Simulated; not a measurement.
# What DFT gives for LiInO2

```
In Li O
1.0
     0.00000    4.41979    0.00000
     4.41979    0.00000    0.00000
     2.20989    2.20989   -4.71861
In Li O
2 2 4
Cartesian
  0.0000 0.0000 0.0000
  2.2099 4.4198 -2.3593
  2.2099 2.2099 0.0000
  4.4198 2.2099 -2.3593
  2.2099 2.2099 -2.3593
  2.2099 0.0000 0.0000
  0.0000 2.2099 0.0000
  4.4198 4.4198 -2.3593
```

The numbers come from plane-wave PAW DFT: PBE, no spin polarisation, 420 eV, 6×6×6 Γ-centred k points, fermi-dirac occupations (width 0.1 eV). Nothing was relaxed.

Task: What is the formation energy?

Result: -1.66 eV an atom against the elements' usual phases (free molecules for gases, crystals otherwise, with no correction for O₂ or N₂), so it is bound against them; other compounds may still compete. Relaxing would lower it.

Task: Where is the largest force?

Result: The largest is on O6 (and as large on other atoms): 0.88 eV/Å, components (0.00, 0.00, -0.88). It makes 90° with the line to a nearest neighbour, In1 at 2.21 Å.

Task: Which orbitals make up the band edges?

Result: Within 0.7 eV of the edges, the states project mainly on O p (96 %) below the gap and on O p (35 %), In s (28 %) and O s (19 %) above it.

Task: Is there a gap, and of what kind?

Result: The gap is 1.32 eV, indirect (the least direct gap found is 1.66 eV).

Task: What does the stress say?

Result: The pressure is -6.7 GPa (compression positive), so with the atoms held at these fractions the cell would first shrink; the forces are large, so a full relaxation may end otherwise. The principal stresses -10.0, -5.1, -5.1 GPa differ, so its shape would change too.

Origin: a database entry at a rescaled volume.

The run behind this (8 atoms in its input) took 57 s (wall time) on one thread (processor not recorded). The program was a development build.
